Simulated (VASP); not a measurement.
# Er (P6_3/mmc) in VASP: further runs

The runs below take Er through single point, with PBE.

Everything below comes from runs of VASP 6.6.1. Logs are shortened: lines on timing, memory, paths and dates and some standing lists are left out, and cuts for length are marked.

**1. The structure**

Symmetry: P6_3/mmc, No. 194, hexagonal system. Conventional cell: a = 3.559 Å, b = 3.559 Å, c = 5.587 Å, α = 90.00°, β = 90.00°, γ = 120.00°. Er (site symmetry -6m2) has 12 Er at 3.47 to 3.56 Å as nearest neighbours.

**2. Single point, PBE, collinear spin, ferromagnetic start**

Contents of INCAR:

```
PREC = Accurate ; ENCUT = 400
EDIFF = 1E-6 ; ISMEAR = -1
SIGMA = 0.2 ; LREAL = False
LASPH = True ; NELM = 100
ALGO = Normal ; ISIF = 2
LWAVE = False ; LCHARG = False
ISPIN = 2 ; MAGMOM = 3 3
LORBIT = 11 ; LMAXMIX = 6
GGA = PE ; ADDGRID = False
```

Contents of KPOINTS:

```
Automatic mesh
0
Gamma
  8 8 4
```

Contents of POSCAR:

```
Er
1.0
    3.5588000000      0.0000000000      0.0000000000
   -1.7794000000      3.0820112070      0.0000000000
    0.0000000000      0.0000000000      5.5874000000
Er
2
Direct
    0.6666666667      0.3333333333      0.7500000000
    0.3333333333      0.6666666667      0.2500000000
```

Potentials or basis: VASP PAW PBE potentials, release 64 (Er).

On the command line:

```bash
cat potpaw_PBE.64/Er/POTCAR > POTCAR
mpirun -np 1 vasp_std > vasp.out
```

OUTCAR:

```text
PREC = Accurate
   ENCUT = 400
   EDIFF = 1E-6
   ISMEAR = -1
   LREAL = False
   LASPH = True
   NELM = 100
   ISIF = 2
   ISPIN = 2
   LORBIT = 11
   GGA = PE

 Found     30 irreducible k-points:

 Following reciprocal coordinates:
            Coordinates               Weight
  0.000000  0.000000  0.000000      1.000000
  0.125000  0.000000  0.000000      6.000000
  0.250000  0.000000  0.000000      6.000000
  0.375000  0.000000  0.000000      6.000000
  0.500000  0.000000  0.000000      3.000000
  0.125000  0.125000  0.000000      6.000000
   k-points           NKPTS =     30   k-points in BZ     NKDIM =     30   number of bands    NBANDS=     29
   number of dos      NEDOS =    301   number of ions     NIONS =      2
   total plane-waves  NPLWV =  20736
   dimension x,y,z NGX =    24 NGY =   24 NGZ =   36
   dimension x,y,z NGXF=    48 NGYF=   48 NGZF=   72
   ions per type =               2
   NGX,Y,Z   is equivalent  to a cutoff of  11.21, 11.21, 10.71 a.u.
   NGXF,Y,Z  is equivalent  to a cutoff of  22.42, 22.42, 21.42 a.u.
 SYSTEM =  unknown system
   PREC   = accura    normal or accurate (medium, high low for compatibility)
   ISTART =      0    job   : 0-new  1-cont  2-samecut
   ICHARG =      2    charge: 1-file 2-atom 10-const
   ISPIN  =      2    spin polarized calculation?
   LNONCOLLINEAR =      F non collinear calculations
   LSORBIT =      F    spin-orbit coupling
   LASPH  =      T    aspherical Exc in radial PAW
   ENCUT  =  400.0 eV  29.40 Ry    5.42 a.u.   5.80  5.80  9.11*2*pi/ulx,y,z
   NELM   =    100;   NELMIN=  2; NELMDL= -5     # of ELM steps
   EDIFF  = 0.1E-05   stopping-criterion for ELM
   LREAL  =      F    real-space projection
   EDIFFG = 0.1E-04   stopping-criterion for IOM
   NSW    =      0    number of steps for IOM
   IBRION =     -1    ionic relax: 0-MD 1-quasi-New 2-CG
   NFREE  =      0    steps in history (QN), initial steepest desc. (CG)
   ISIF   =      2    stress and relaxation
   ISYM   =      2    0-nonsym 1-usesym 2-fastsym
   POTIM  = 0.5000    time-step for ionic-motion
   TEBEG  =    0.0;   TEEND  =   0.0 temperature during run
   PSTRESS=    0.0 pullay stress
   NELECT =      44.0000    total number of electrons
   NUPDOWN=      -1.0000    fix difference up-down
   EMIN   =  10.00;   EMAX   =-10.00  energy-range for DOS
   EFERMI =   0.00;   METHOD = LEGACY
   ISMEAR =    -1;   SIGMA  =   0.20  broadening in eV -4-tet -1-fermi 0-gaus
   EFERMI_NEDOS =   21; number of points for ismear=-14 and -15
   IALGO  =     38    algorithm
   IMIX   =      4    mixing-type and parameters
     AMIX     =   0.40;   BMIX     =  1.00
     AMIX_MAG =   1.60;   BMIX_MAG =  1.00
  volume/ion in A,a.u.               =      30.64       206.78
  Fermi-wavevector in a.u.,A,eV,Ry     =   1.465919  2.770185 29.237797  2.148917
  Thomas-Fermi vector in A             =   2.581718
   LORBIT       =     11    0 simple, 1 ext, 2 COOP (PROOUT), +10 PAW based schemes
   GGA     = PE    functional components
   LHFCALC =     F    Hartree Fock is set to
   AEXX    =    0.0000 exact exchange contribution
   IVDW    =     0    specifies the selected vdW correction
   LEPSILON=     F    determine dielectric tensor
   LRPA    =     F    only Hartree local field effects (RPA)
 spin polarized calculation
  energy-cutoff  :      400.00
  volume of cell :       61.28
 maximum number of plane-waves:      1140
 NGX is ok and might be reduce to    24
   NGX = 11   NGY = 11   NGZ = 19

 number of electron      43.9999979 magnetization       4.8255844

 Free energy of the ion-electron system (eV)
  ---------------------------------------------------
  ext. energy  EPLUGINS =         0.00000000
  ---------------------------------------------------
  free energy    TOTEN  =       -10.83880232 eV

  energy without entropy =       -9.34227466  energy(sigma->0) =      -10.09053849

 E-fermi :   2.4519     XC(G=0): -10.1951

 val. band max:        2.4503759976   @ k =   0.3750   0.0000   0.2500
 cond. band min:       2.4535327955   @ k =   0.2500   0.1250   0.5000
 fundamental gap:      0.0031567979
 Fermi energy:         2.4518942656

 spin component 1

 k-point     1 :       0.0000    0.0000    0.0000
  band No.  band energies     occupation
      1     -46.8973      1.00000
      2     -46.8423      1.00000
      3     -21.3678      1.00000
      4     -20.7911      1.00000
      5     -20.7911      1.00000
      6     -20.6850      1.00000
[... 21 lines left out ...]
     28       5.3506      0.00000
     29       5.7340      0.00000

 k-point     2 :       0.1250    0.0000    0.0000
  band No.  band energies     occupation
      1     -46.8917      1.00000
      2     -46.8403      1.00000
      3     -21.3355      1.00000
      4     -20.8565      1.00000
      5     -20.8131      1.00000
      6     -20.7542      1.00000
[... 21 lines left out ...]
     28       5.3458      0.00000
     29       5.8212      0.00000

 k-point     3 :       0.2500    0.0000    0.0000
  band No.  band energies     occupation
      1     -46.8774      1.00000
      2     -46.8363      1.00000
      3     -21.2483      1.00000
      4     -21.0146      1.00000
      5     -20.9115      1.00000
      6     -20.8632      1.00000
[... 21 lines left out ...]
     28       5.1181      0.00000
     29       5.2970      0.00000

 k-point     4 :       0.3750    0.0000    0.0000
  band No.  band energies     occupation
      1     -46.8612      1.00000
      2     -46.8342      1.00000
      3     -21.1735      1.00000
      4     -21.1371      1.00000
      5     -21.0585      1.00000
      6     -20.9107      1.00000
[... 21 lines left out ...]
     28       4.8156      0.00001
     29       4.8273      0.00001

 k-point     5 :       0.5000    0.0000    0.0000
  band No.  band energies     occupation
      1     -46.8529      1.00000
      2     -46.8348      1.00000
      3     -21.2384      1.00000
      4     -21.1171      1.00000
      5     -21.0711      1.00000
      6     -20.9296      1.00000
[... 21 lines left out ...]
     28       4.6415      0.00002
     29       5.2477      0.00000

 k-point     6 :       0.1250    0.1250    0.0000
  band No.  band energies     occupation
      1     -46.8817      1.00000
      2     -46.8374      1.00000
      3     -21.2756      1.00000
      4     -20.9459      1.00000
      5     -20.9105      1.00000
      6     -20.8132      1.00000
[... 21 lines left out ...]
     28       5.1117      0.00000
     29       5.6269      0.00000

 [... further k-points ...]

 spin component 2

 k-point     1 :       0.0000    0.0000    0.0000
  band No.  band energies     occupation
      1     -45.8393      1.00000
      2     -45.7792      1.00000
      3     -20.6631      1.00000
      4     -20.0459      1.00000
      5     -20.0459      1.00000
      6     -19.9320      1.00000
[... 21 lines left out ...]
     28       5.5718      0.00000
     29       5.9324      0.00000

 k-point     2 :       0.1250    0.0000    0.0000
  band No.  band energies     occupation
      1     -45.8332      1.00000
      2     -45.7770      1.00000
      3     -20.6281      1.00000
      4     -20.1174      1.00000
      5     -20.0698      1.00000
      6     -20.0076      1.00000
[... 21 lines left out ...]
     28       5.5302      0.00000
     29       6.0674      0.00000

 k-point     3 :       0.2500    0.0000    0.0000
  band No.  band energies     occupation
      1     -45.8175      1.00000
      2     -45.7725      1.00000
      3     -20.5336      1.00000
      4     -20.2902      1.00000
      5     -20.1790      1.00000
      6     -20.1242      1.00000
[... 21 lines left out ...]
     28       5.3417      0.00000
     29       5.4966      0.00000

 k-point     4 :       0.3750    0.0000    0.0000
  band No.  band energies     occupation
      1     -45.7996      1.00000
      2     -45.7702      1.00000
      3     -20.4633      1.00000
      4     -20.4128      1.00000
      5     -20.3383      1.00000
      6     -20.1757      1.00000
[... 21 lines left out ...]
     28       4.9910      0.00000
     29       5.0165      0.00000

 k-point     5 :       0.5000    0.0000    0.0000
  band No.  band energies     occupation
      1     -45.7906      1.00000
      2     -45.7708      1.00000
      3     -20.5340      1.00000
      4     -20.4016      1.00000
      5     -20.3410      1.00000
      6     -20.1963      1.00000
[... 21 lines left out ...]
     28       4.8048      0.00001
     29       5.4358      0.00000

 k-point     6 :       0.1250    0.1250    0.0000
  band No.  band energies     occupation
      1     -45.8222      1.00000
      2     -45.7737      1.00000
      3     -20.5631      1.00000
      4     -20.2149      1.00000
      5     -20.1773      1.00000
      6     -20.0709      1.00000
[... 21 lines left out ...]
     28       5.3388      0.00000
     29       5.8334      0.00000

 [... further k-points ...]
[... 5 lines left out ...]
  --------------------------------------------------------------------------------------
  -------------------------------------------------------------------------------------
  Total        0.8906098      0.8906098      1.4353738      0.0000000      0.0000000     -0.0000000
  in kB       23.2836190     23.2836190     37.5256333      0.0000000      0.0000000     -0.0000000
  external PRESSURE =      28.0309571 kB  Pullay stress =       0.0000000 kB

 VOLUME and BASIS-vectors are now :
 -----------------------------------------------------------------------------
  energy-cutoff  :      400.00
  volume of cell :       61.28
      direct lattice vectors                 reciprocal lattice vectors
     3.558800000  0.000000000  0.000000000     0.280993593  0.162231727  0.000000000
    -1.779400000  3.082011207  0.000000000     0.000000000  0.324463454  0.000000000
     0.000000000  0.000000000  5.587400000     0.000000000  0.000000000  0.178974120

 POSITION                                       TOTAL-FORCE (eV/Angst)
 -----------------------------------------------------------------------------------
      1.77940      1.02734      4.19055         0.000000     -0.000000      0.000000
     -0.00000      2.05467      1.39685        -0.000000      0.000000      0.000000
 -----------------------------------------------------------------------------------
    total drift:                                0.000000     -0.000000      0.000000

  FREE ENERGIE OF THE ION-ELECTRON SYSTEM (eV)
  ---------------------------------------------------
  free  energy   TOTEN  =       -10.8388023219 eV

  energy  without entropy=       -9.3422746570  energy(sigma->0) =      -10.09053849

 total charge

# of ion       s       p       d       f       tot
--------------------------------------------------
    1        2.139   5.750   0.406  11.361  19.657
    2        2.139   5.750   0.406  11.361  19.657
--------------------------------------------------
tot          4.278  11.501   0.813  22.723  39.314

 magnetization (x)

# of ion       s       p       d       f       tot
--------------------------------------------------
    1        0.003  -0.022   0.008   2.428   2.417
    2        0.003  -0.022   0.008   2.428   2.417
--------------------------------------------------
tot          0.005  -0.043   0.016   4.856   4.834
```

It took 2.1 min on 1 thread of Intel Xeon 6975P-C (Granite Rapids), shared host; peak memory 0.21 GiB.

These settings aren't checked as converged: the numbers below hold their error.

Results:

| Item | Value |
| --- | --- |
| Free energy | -10.8388 eV |
| Pressure | 2.8 GPa |
| Band gap on the k mesh | none (metal or under the smearing width) |
| Net moment | 4.83 μB per cell |
| Site moments | Er +2.42 μB |
| Valence electrons inside the program's atomic spheres | Er 19.66 |

Caveat: the cutoff is under 1.25 times the usual one of these potentials, so pressure, stress and relaxed cells hold a basis-set (Pulay) error; the magnetic or orbital state may not be the lowest; spin-orbit coupling is left out, which moves the levels of the heavy elements.

**3. Single point, PBE, collinear spin, ferromagnetic start**

INCAR is that of step 2.

KPOINTS is that of step 2.

Contents of POSCAR:

```
Er
1.0
    3.5588000000      0.0000000000      0.0000000000
   -1.7794000000      3.0820112070      0.0000000000
    0.0000000000      0.0000000000      5.5874000000
Er
2
Direct
    0.6748890000      0.3336720000      0.7713460000
    0.3489390000      0.7017850000      0.2460360000
```

Potentials or basis: VASP PAW PBE potentials, release 64 (Er).

On the command line:

```bash
cat potpaw_PBE.64/Er/POTCAR > POTCAR
mpirun -np 1 vasp_std > vasp.out
```

Wall time 9.5 min (1 thread of Intel Xeon 6975P-C (Granite Rapids), shared host); peak memory 0.36 GiB.

These settings aren't checked as converged: the numbers below hold their error.

Results:

* Free energy: -10.7918 eV
* Pressure: 2.9 GPa
* Largest force: 0.590 eV/Å
* Band gap on the k mesh: none (metal or under the smearing width)
* Net moment: 4.82 μB per cell
* Site moments: Er +2.42 μB
* Valence electrons inside the program's atomic spheres: Er 19.66

Caveat: the cutoff is under 1.25 times the usual one of these potentials, so pressure, stress and relaxed cells hold a basis-set (Pulay) error; the magnetic or orbital state may not be the lowest; spin-orbit coupling is left out, which moves the levels of the heavy elements.

**4. Single point, PBE, collinear spin, ferromagnetic start**

INCAR, as its differences from that of step 3:

```diff
@@ -1,2 +1,2 @@
-PREC = Accurate ; ENCUT = 400
+PREC = Accurate ; ENCUT = 200
 EDIFF = 1E-6 ; ISMEAR = -1
```

Contents of KPOINTS:

```
Automatic mesh
0
Gamma
  11 11 6
```

Contents of POSCAR:

```
Er
1.0
    3.5588000000      0.0000000000      0.0000000000
   -1.7794000000      3.0820112070      0.0000000000
    0.0000000000      0.0000000000      5.5874000000
Er
2
Direct
    0.6666666667      0.3333333333      0.7500000000
    0.3333333333      0.6666666667      0.2500000000
```

Potentials or basis: VASP PAW PBE potentials, release 64 (Er).

On the command line:

```bash
cat potpaw_PBE.64/Er/POTCAR > POTCAR
mpirun -np 1 vasp_std > vasp.out
```

OUTCAR:

```text
PREC = Accurate
   ENCUT = 200
   EDIFF = 1E-6
   ISMEAR = -1
   LREAL = False
   LASPH = True
   NELM = 100
   ISIF = 2
   ISPIN = 2
   LORBIT = 11
   GGA = PE

 Found     64 irreducible k-points:

 Following reciprocal coordinates:
            Coordinates               Weight
  0.000000  0.000000  0.000000      1.000000
  0.090909  0.000000  0.000000      6.000000
  0.181818  0.000000  0.000000      6.000000
  0.272727  0.000000  0.000000      6.000000
  0.363636  0.000000  0.000000      6.000000
  0.454545  0.000000  0.000000      6.000000
   k-points           NKPTS =     64   k-points in BZ     NKDIM =     64   number of bands    NBANDS=     29
   number of dos      NEDOS =    301   number of ions     NIONS =      2
   total plane-waves  NPLWV =   7168
   dimension x,y,z NGX =    16 NGY =   16 NGZ =   28
   dimension x,y,z NGXF=    32 NGYF=   32 NGZF=   56
   ions per type =               2
   NGX,Y,Z   is equivalent  to a cutoff of   7.47,  7.47,  8.33 a.u.
   NGXF,Y,Z  is equivalent  to a cutoff of  14.95, 14.95, 16.66 a.u.
 SYSTEM =  unknown system
   PREC   = accura    normal or accurate (medium, high low for compatibility)
   ISTART =      0    job   : 0-new  1-cont  2-samecut
   ICHARG =      2    charge: 1-file 2-atom 10-const
[... 267 lines left out ...]
      5     -20.2929      1.00000
      6     -20.0994      1.00000
[... 181 lines left out ...]
     28       4.8769      0.00000
     29       5.3406      0.00000

 [... further k-points ...]
[... 5 lines left out ...]
  --------------------------------------------------------------------------------------
  -------------------------------------------------------------------------------------
  Total      -17.8757670    -17.8757670    -17.1432900      0.0000000      0.0000000      0.0000000
  in kB     -467.3343550   -467.3343550   -448.1848727      0.0000000      0.0000000      0.0000000
  external PRESSURE =    -460.9511943 kB  Pullay stress =       0.0000000 kB

 VOLUME and BASIS-vectors are now :
 -----------------------------------------------------------------------------
  energy-cutoff  :      200.00
  volume of cell :       61.28
      direct lattice vectors                 reciprocal lattice vectors
     3.558800000  0.000000000  0.000000000     0.280993593  0.162231727  0.000000000
    -1.779400000  3.082011207  0.000000000     0.000000000  0.324463454  0.000000000
     0.000000000  0.000000000  5.587400000     0.000000000  0.000000000  0.178974120

 POSITION                                       TOTAL-FORCE (eV/Angst)
 -----------------------------------------------------------------------------------
      1.77940      1.02734      4.19055        -0.000000      0.000000      0.000000
     -0.00000      2.05467      1.39685         0.000000     -0.000000      0.000000
 -----------------------------------------------------------------------------------
    total drift:                                0.000000     -0.000000      0.000000

  FREE ENERGIE OF THE ION-ELECTRON SYSTEM (eV)
  ---------------------------------------------------
  free  energy   TOTEN  =        -7.5344535706 eV

  energy  without entropy=       -5.0965082247  energy(sigma->0) =       -6.31548090

 total charge

# of ion       s       p       d       f       tot
--------------------------------------------------
    1        2.109   6.139   0.475  11.402  20.125
    2        2.109   6.139   0.475  11.402  20.125
--------------------------------------------------
tot          4.218  12.279   0.949  22.804  40.251

 magnetization (x)

# of ion       s       p       d       f       tot
--------------------------------------------------
    1        0.000  -0.002  -0.011   0.002  -0.010
    2        0.000  -0.002  -0.011   0.002  -0.010
--------------------------------------------------
tot          0.000  -0.004  -0.022   0.005  -0.021
```

stdout:

```text
POSCAR found type information on POSCAR Er
 POSCAR found :  1 types and       2 ions
 scaLAPACK will be used
 LDA part: xc-table for (Slater+PW92), standard interpolation
 POSCAR, INCAR and KPOINTS ok, starting setup
 FFT: planning ... GRIDC
 FFT: planning ... GRID_SOFT
 FFT: planning ... GRID
 WAVECAR not read
 entering main loop
```

Wall time 2.4 min (1 thread of Intel Xeon 6975P-C (Granite Rapids), shared host); peak memory 0.17 GiB.

The run converged, but a check on its numbers failed (symmetry, net force, bounds or a known fault of this set-up), so they aren't taken as properties of the crystal.

Caveat: the cutoff lies under the usual one of these potentials, so the numbers hold a large basis-set error; the magnetic or orbital state may not be the lowest; the starting moments collapsed, and a magnetic state may lie lower; the pressure on the cell as given is tens of GPa; spin-orbit coupling is left out, which moves the levels of the heavy elements.
